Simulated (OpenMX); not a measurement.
# TiSe (P1) in OpenMX: convergence with criterion

Aim: find how far criterion must go before the results for TiSe settle, at PBE. This setting moves, with any that are tied to it; all else stays.

Everything below comes from runs of OpenMX 3.8.5. Logs are shortened: lines on timing, memory, paths and dates and some standing lists are left out, and cuts for length are marked.

## Step 1: The cell of the first run

The typed cell holds 4 atoms: a = 3.559 Å, b = 3.559 Å, c = 6.220 Å, α = 90.00°, β = 90.00°, γ = 120.00°.

The cell isn't the ideal one: atoms moved at random, drawn with an rms of 0.15 Å.

## Step 2: With criterion 1.0e-3

Input file TiSe.dat:

```
System.CurrrentDirectory             ./
System.Name                          TiSe
DATA.PATH                            ./DFT_DATA13
level.of.stdout                      1
level.of.fileout                     0
Species.Number                       2
<Definition.of.Atomic.Species
  Se  Se7.0-s3p2d1           Se_PBE13
  Ti  Ti7.0-s2p2d1           Ti_PBE13
Definition.of.Atomic.Species>

Atoms.Number                         4
Atoms.SpeciesAndCoordinates.Unit     AU
<Atoms.SpeciesAndCoordinates
    1  Se    3.3539605503    2.0176072222    8.9312444350   3.000  3.000
    2  Se   -0.0860700377    3.9962311703    2.8686577742   3.000  3.000
    3  Ti   -0.2422235158   -0.1269912335    5.6388514821   6.000  6.000
    4  Ti    0.0555932746   -0.0707208896    0.3990163137   6.000  6.000
Atoms.SpeciesAndCoordinates>

Atoms.UnitVectors.Unit               AU
<Atoms.UnitVectors
     6.7255352775    0.0000000000    0.0000000000
    -3.3627676388    5.8244844045    0.0000000000
     0.0000000000    0.0000000000   11.7540964952
Atoms.UnitVectors>

scf.XcType                           GGA-PBE
scf.SpinPolarization                 off
scf.ElectronicTemperature            580.226
scf.energycutoff                     400.0
scf.maxIter                          100
scf.EigenvalueSolver                 band
scf.Kgrid                            7 7 5
scf.Mixing.Type                      rmm-diisk
scf.Init.Mixing.Weight               0.05
scf.Min.Mixing.Weight                0.001
scf.Max.Mixing.Weight                0.3
scf.Mixing.History                   25
scf.Mixing.StartPulay                8
scf.criterion                        1.0e-3
scf.stress.tensor                    on
MD.Type                              nomd
```

Potentials or basis: OpenMX 2013 PBE set, Se7.0-s3p2d1, Ti7.0-s2p2d1, grid cutoff 400 Ry.

The run is started by

```sh
> openmx TiSe.dat -nt 1 > TiSe.std
```

TiSe.out:

```text
Required cutoff energy (Ryd) for 3D-grids = 400.0000
      Used cutoff energy (Ryd) for 3D-grids = 377.0420, 377.0420, 401.8313
  Num. of grids of a-, b-, and c-axes = 36, 36, 75

  Num.Grid1.    36
  Num.Grid2.    36
  Num.Grid3.    75

  Cell_Volume =    460.440581280765 (Bohr^3)
  GridVol     =      0.004737043017 (Bohr^3)
  Cell vectors (bohr) of the grid cell (gtv)
    gtv_a =  0.186820424375,  0.000000000000,  0.000000000000
    gtv_b = -0.093410212189,  0.161791233458,  0.000000000000
    gtv_c =  0.000000000000,  0.000000000000,  0.156721286603
    |gtv_a| =  0.186820424375
    |gtv_b| =  0.186820424379
    |gtv_c| =  0.156721286603

***********************************************************

***********************************************************
                  SCF history at MD= 1
***********************************************************

   SCF=   1  NormRD=  1.000000000000  Uele= -34.119509104518
   SCF=   2  NormRD=  0.789152958788  Uele= -34.149240906148
   SCF=   3  NormRD=  0.655941496471  Uele= -34.213853112854
   SCF=   4  NormRD=  0.425437746034  Uele= -34.316685779607
   SCF=   5  NormRD=  0.306781340736  Uele= -34.351652719523
   SCF=   6  NormRD=  0.315293935044  Uele= -34.369375008963
   SCF=   7  NormRD=  0.231274192993  Uele= -34.372763031155
   SCF=   8  NormRD=  0.385110405071  Uele= -34.381579955293
   SCF=   9  NormRD=  0.152305501437  Uele= -34.381907073116
   SCF=  10  NormRD=  0.025907661224  Uele= -34.394935027197
   SCF=  11  NormRD=  0.013859227307  Uele= -34.383935571790
   SCF=  12  NormRD=  0.004903819527  Uele= -34.388955172350
[... 162 lines left out ...]
                    Up spin      Down spin     Sum           Diff
      1   Se      3.131618849  3.131618849   6.263237698   0.000000000
      2   Se      3.211223665  3.211223665   6.422447331   0.000000000
      3   Ti      5.832868845  5.832868845  11.665737689   0.000000000
      4   Ti      5.824288641  5.824288641  11.648577282   0.000000000

 Sum of MulP: up   =    18.00000 down          =    18.00000
              total=    36.00000 ideal(neutral)=    36.00000

  Decomposed Mulliken populations

    1   Se          Up spin      Down spin     Sum           Diff
            multiple
  s           0    0.933288716  0.933288716   1.866577431   0.000000000
   sum over m      0.933288716  0.933288716   1.866577431   0.000000000
  s           1    0.000190788  0.000190788   0.000381577   0.000000000
   sum over m      0.000190788  0.000190788   0.000381577   0.000000000
  s           2    0.000323639  0.000323639   0.000647279   0.000000000
   sum over m      0.000323639  0.000323639   0.000647279   0.000000000
   sum over m+mul  0.933803143  0.933803143   1.867606287   0.000000000
  px          0    0.702024987  0.702024987   1.404049974   0.000000000
  py          0    0.704346032  0.704346032   1.408692064   0.000000000
  pz          0    0.684827060  0.684827060   1.369654120   0.000000000
   sum over m      2.091198080  2.091198080   4.182396159   0.000000000
  px          1    0.003062094  0.003062094   0.006124189   0.000000000
  py          1    0.001180812  0.001180812   0.002361624   0.000000000
  pz          1   -0.007579177 -0.007579177  -0.015158354   0.000000000
[... 70 lines left out ...]
   sum over m      2.976920844  2.976920844   5.953841688   0.000000000
  px          1    0.049697426  0.049697426   0.099394853   0.000000000
  py          1    0.053429785  0.053429785   0.106859570   0.000000000
  pz          1    0.048017039  0.048017039   0.096034079   0.000000000
   sum over m      0.151144251  0.151144251   0.302288501   0.000000000
   sum over m+mul  3.128065095  3.128065095   6.256130189   0.000000000
  d3z^2-r^2   0    0.365305229  0.365305229   0.730610458   0.000000000
  dx^2-y^2    0    0.286016088  0.286016088   0.572032177   0.000000000
  dxy         0    0.291798162  0.291798162   0.583596324   0.000000000
  dxz         0    0.305154595  0.305154595   0.610309190   0.000000000
  dyz         0    0.299788279  0.299788279   0.599576558   0.000000000
   sum over m      1.548062353  1.548062353   3.096124706   0.000000000
   sum over m+mul  1.548062353  1.548062353   3.096124706   0.000000000

***********************************************************
       xyz-coordinates (Ang) and forces (Hartree/Bohr)
***********************************************************

<coordinates.forces
  4
    1    Se     1.77484   1.06767   4.72621  -0.004019677074 -0.008603289934 -0.007898929661
    2    Se    -0.04555   2.11471   1.51803   0.004584575656 -0.024509408764  0.022664422901
    3    Ti    -0.12818  -0.06720   2.98395   0.017378958857  0.016010817068  0.045594162395
    4    Ti     0.02942  -0.03742   0.21115  -0.017865305754  0.017051439995 -0.060299221361
coordinates.forces>

***********************************************************
       Fractional coordinates of the final structure
***********************************************************

     1     Se     0.67189100000169   0.34640099999945   0.75984099999921
     2     Se     0.33025700000826   0.68610900000222   0.24405599999723
     3     Ti     0.95308299999541   0.97819699999507   0.47973499999789
     4     Ti     0.00219500000273   0.98785800000677   0.03394699999808
```

Wall time 3.4 min (1 thread of Intel Xeon Platinum 8175M at 2.50GHz (Skylake/Cascade Lake), shared host); peak memory 0.84 GiB.

What came out:

| Quantity | Value |
| --- | --- |
| Free energy | -3774.5622 eV |
| Pressure | 8.7 GPa |
| Largest force | 3.351 eV/Å |
| Band gap on the k mesh | none (metal or under the smearing width) |
| Mulliken charges | Se -0.26, -0.42; Ti +0.33, +0.35 e |

## Step 3: With criterion 1.0e-4

Changes to TiSe.dat since step 2:

```diff
@@ -40,3 +40,3 @@
 scf.Mixing.StartPulay                8
-scf.criterion                        1.0e-3
+scf.criterion                        1.0e-4
 scf.stress.tensor                    on
```

Potentials or basis: OpenMX 2013 PBE set, Se7.0-s3p2d1, Ti7.0-s2p2d1, grid cutoff 400 Ry.

The run is started by

```sh
> openmx TiSe.dat -nt 1 > TiSe.std
```

Run time: 3.6 min. Hardware: 1 thread of Intel Xeon Platinum 8175M at 2.50GHz (Skylake/Cascade Lake), shared host; peak memory 0.84 GiB.

What came out:

| Item | Value |
| --- | --- |
| Free energy | -3774.5625 eV |
| Pressure | 8.7 GPa |
| Largest force | 3.351 eV/Å |
| Band gap on the k mesh | none (metal or under the smearing width) |
| Mulliken charges | Se -0.26, -0.42; Ti +0.33, +0.35 e |

## Step 4: With criterion 1.0e-5

Changes to TiSe.dat since step 3:

```diff
@@ -40,3 +40,3 @@
 scf.Mixing.StartPulay                8
-scf.criterion                        1.0e-4
+scf.criterion                        1.0e-5
 scf.stress.tensor                    on
```

The run is started by

```sh
> openmx TiSe.dat -nt 1 > TiSe.std
```

Run time: 3.6 min. Hardware: 1 thread of Intel Xeon Platinum 8175M at 2.50GHz (Skylake/Cascade Lake), shared host; peak memory 0.84 GiB.

What came out:

| Quantity | Value |
| --- | --- |
| Free energy | -3774.5625 eV |
| Pressure | 8.7 GPa |
| Largest force | 3.351 eV/Å |
| Band gap on the k mesh | none (metal or under the smearing width) |
| Mulliken charges | Se -0.26, -0.42; Ti +0.33, +0.35 e |

## Step 5: With criterion 1.0e-6

Changes to TiSe.dat since step 4:

```diff
@@ -40,3 +40,3 @@
 scf.Mixing.StartPulay                8
-scf.criterion                        1.0e-5
+scf.criterion                        1.0e-6
 scf.stress.tensor                    on
```

The run is started by

```sh
> openmx TiSe.dat -nt 1 > TiSe.std
```

Run time: 3.7 min. Hardware: 1 thread of Intel Xeon Platinum 8175M at 2.50GHz (Skylake/Cascade Lake), shared host; peak memory 0.84 GiB.

Results:

| Item | Value |
| --- | --- |
| Free energy | -3774.5625 eV |
| Pressure | 8.7 GPa |
| Largest force | 3.352 eV/Å |
| Band gap on the k mesh | none (metal or under the smearing width) |
| Mulliken charges | Se -0.26, -0.42; Ti +0.33, +0.35 e |

## Step 6: With criterion 1.0e-7

Changes to TiSe.dat since step 5:

```diff
@@ -40,3 +40,3 @@
 scf.Mixing.StartPulay                8
-scf.criterion                        1.0e-6
+scf.criterion                        1.0e-7
 scf.stress.tensor                    on
```

Potentials or basis: OpenMX 2013 PBE set, Se7.0-s3p2d1, Ti7.0-s2p2d1, grid cutoff 400 Ry.

The run is started by

```sh
> openmx TiSe.dat -nt 1 > TiSe.std
```

It took 3.8 min on 1 thread of Intel Xeon Platinum 8175M at 2.50GHz (Skylake/Cascade Lake), shared host; peak memory 0.84 GiB.

Results:

| Property | Result |
| --- | --- |
| Free energy | -3774.5625 eV |
| Pressure | 8.7 GPa |
| Largest force | 3.352 eV/Å |
| Band gap on the k mesh | none (metal or under the smearing width) |
| Mulliken charges | Se -0.26, -0.42; Ti +0.33, +0.35 e |

## Step 7: With criterion 1.0e-8

Changes to TiSe.dat since step 6:

```diff
@@ -40,3 +40,3 @@
 scf.Mixing.StartPulay                8
-scf.criterion                        1.0e-7
+scf.criterion                        1.0e-8
 scf.stress.tensor                    on
```

The run is started by

```sh
> openmx TiSe.dat -nt 1 > TiSe.std
```

It took 3.8 min on 1 thread of Intel Xeon Platinum 8175M at 2.50GHz (Skylake/Cascade Lake), shared host; peak memory 0.84 GiB.

Results:

```
Free energy            : -3774.5625 eV
Pressure               : 8.7 GPa
Largest force          : 3.352 eV/Å
Band gap on the k mesh : none (metal or under the smearing width)
Mulliken charges       : Se -0.26, -0.42; Ti +0.33, +0.35 e
```

## Step 8: With criterion 1.0e-9

Changes to TiSe.dat since step 7:

```diff
@@ -40,3 +40,3 @@
 scf.Mixing.StartPulay                8
-scf.criterion                        1.0e-8
+scf.criterion                        1.0e-9
 scf.stress.tensor                    on
```

The run is started by

```sh
> openmx TiSe.dat -nt 1 > TiSe.std
```

Run time: 4.1 min. Hardware: 1 thread of Intel Xeon Platinum 8175M at 2.50GHz (Skylake/Cascade Lake), shared host; peak memory 0.84 GiB.

What came out:

```
Free energy            : -3774.5625 eV
Pressure               : 8.7 GPa
Largest force          : 3.352 eV/Å
Band gap on the k mesh : none (metal or under the smearing width)
Mulliken charges       : Se -0.26, -0.42; Ti +0.33, +0.35 e
```

## Step 9: With criterion 1.0e-10

Changes to TiSe.dat since step 8:

```diff
@@ -40,3 +40,3 @@
 scf.Mixing.StartPulay                8
-scf.criterion                        1.0e-9
+scf.criterion                        1.0e-10
 scf.stress.tensor                    on
```

Potentials or basis: OpenMX 2013 PBE set, Se7.0-s3p2d1, Ti7.0-s2p2d1, grid cutoff 400 Ry.

The run is started by

```sh
> openmx TiSe.dat -nt 1 > TiSe.std
```

It took 4.2 min on 1 thread of Intel Xeon Platinum 8175M at 2.50GHz (Skylake/Cascade Lake), shared host; peak memory 0.84 GiB.

It converged, with:

- Free energy: -3774.5625 eV
- Pressure: 8.7 GPa
- Largest force: 3.352 eV/Å
- Band gap on the k mesh: none (metal or under the smearing width)
- Mulliken charges: Se -0.26, -0.42; Ti +0.33, +0.35 e

## Step 10: Result

```csv
criterion,"energy less the tightest run, at zero smearing (meV/atom)",SCF cycles,CPU time (s),peak memory (GiB)
1.0e-3,0.07,14,200,0.84
1.0e-4,0.00,16,210,0.84
1.0e-5,0.00,16,220,0.84
1.0e-6,0.00,17,220,0.84
1.0e-7,0.00,18,230,0.84
1.0e-8,0.00,18,230,0.84
1.0e-9,0.00,22,250,0.84
1.0e-10,0.00,23,250,0.84
```

Against the tightest run, the energy stays within 1 meV/atom from 1.0e-3 on. The tightest run that finished is the yardstick and may itself not be fully converged.

Caveats: the transition metal has a single d function, too few for pressures, volumes and moments; the basis of atomic orbitals isn't converged, which shifts pressures, moduli and gaps.
